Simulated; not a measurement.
**In: the effect of functional**

The system is In.

```
In
1.0
     3.33548    0.00000    0.00000
    -1.66774    2.88861    0.00000
     0.00000    0.00000    5.50914
In
2
Direct
  0.66667 0.33333 0.75000
  0.33333 0.66667 0.25000
```

This isn't the form of In at room conditions, which is tetragonal.

Alike in all runs:

| Item | Value |
| --- | --- |
| Program | unnamed code |
| Task | band structure |
| Potentials or basis | all-electron LAPW, scalar-relativistic |
| Cutoff | 168 eV (chosen from the basis error) |
| Basis error allowed | 0.001 eV/atom |
| k mesh | 9 × 9 × 5 |
| Occupations | fermi-dirac, width 0.05 eV |
| Spin | no spin polarisation |

One run gave: pressure -2.9 GPa. Which functional did it use?
A. LDA
B. r2SCAN
C. PBEsol

A.

```tsv
functional	pressure (GPa)
PBEsol	-1.4
LDA	-2.9
r2SCAN	-0.2
```

Wall-clock times with 2 atoms in the input: LDA band structure, 12 s; PBEsol band structure, 14 s; r2SCAN band structure, 15 s. They ran on one thread of Arm Neoverse V2. Each time covers all that its run computed. The hosts were shared, and the program was a development build.
